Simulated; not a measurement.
Write the native input for the program that does the following.

```
Task                : relaxation of cell and atoms
Functional          : r2SCAN
Potentials or basis : built-in PAW
Cutoff              : 500 eV (not typed: the program's choice for these potentials)
k mesh              : 7 × 7 × 7
Occupations         : fermi-dirac, width 0.05 eV
Spin                : collinear spin, ferromagnetic start
Starting moments    : [1.0, 0.0, 0.0, 0.0, 0.0, 0.0, 0.0] μB
```

Crystal: YbB6.

```
Yb B
1.0
     4.14440    0.00000    0.00000
     0.00000    4.14440    0.00000
     0.00000    0.00000    4.14440
Yb B
1 6
Direct
  0.00000 0.00000 0.00000
  0.50000 0.50000 0.79300
  0.50000 0.50000 0.20700
  0.50000 0.79300 0.50000
  0.79300 0.50000 0.50000
  0.50000 0.20700 0.50000
  0.20700 0.50000 0.50000
```

The input as run:

input.yaml

```yaml
crystal:
  lattice:
    - [4.1444, 0.0, 0.0]
    - [0.0, 4.1444, 0.0]
    - [0.0, 0.0, 4.1444]
  atoms:
    - { symbol: Yb, position: [0.0, 0.0, 0.0], spin: 1.0 }
    - { symbol: B, position: [0.5, 0.5, 0.793] }
    - { symbol: B, position: [0.5, 0.5, 0.207] }
    - { symbol: B, position: [0.5, 0.793, 0.5] }
    - { symbol: B, position: [0.793, 0.5, 0.5] }
    - { symbol: B, position: [0.5, 0.207, 0.5] }
    - { symbol: B, position: [0.207, 0.5, 0.5] }
hamiltonian:
  xc: r2scan
  pseudopotentials: { kind: paw }
magnetization:
  spin_polarized: true
kpoints:
  mp_grid: { grid: [7, 7, 7] }
scf:
  occupations: { method: fermi_dirac, width: 0.05 }
output:
  forces: true
  stress: true
  eigenvalues: true
relax:
  f_tol: 0.01
  max_steps: 40
  cell: { stress_tol: 0.05 }
```

Potentials or basis: built-in PAW.

Launch:

```bash
$ dft run input.yaml --threads 4 --pin off --max-ram 11264MiB --backend cpu --events-out ev --progress --plain --runs-dir out
```

Results of the run:

The relaxed volume is 9.92 Å³/atom and the relaxed cell is a = 4.110 Å, b = 4.110 Å, c = 4.110 Å, α = 90.00°, β = 90.00°, γ = 90.00°. The space group after relaxing (to 0.05 Å) is Pm-3m (No. 221) and the energy gained by relaxing is 19.7 meV/atom. The ionic steps are 5, the pressure after relaxing is 0.0 GPa and the net moment is 0.00 μB per cell. The absolute moment is 0.00 μB per cell.

Caveat: the magnetic or orbital state may not be the lowest; the plane-wave basis is chosen anew once the cell has moved, so the energies of steps on either side of that aren't comparable; spin-orbit coupling is left out, which moves the levels of the heavy elements; without U or exact exchange the f levels are misplaced, which can shift volumes; the PAW data sets come from PBE, with cores solved anew for the run's functional, which leaves a small shift of forces and pressure; the starting moments weren't kept.

Run time: 27 s on 4 threads of Arm Neoverse V2, on a shared host, peak memory 0.6 GiB.
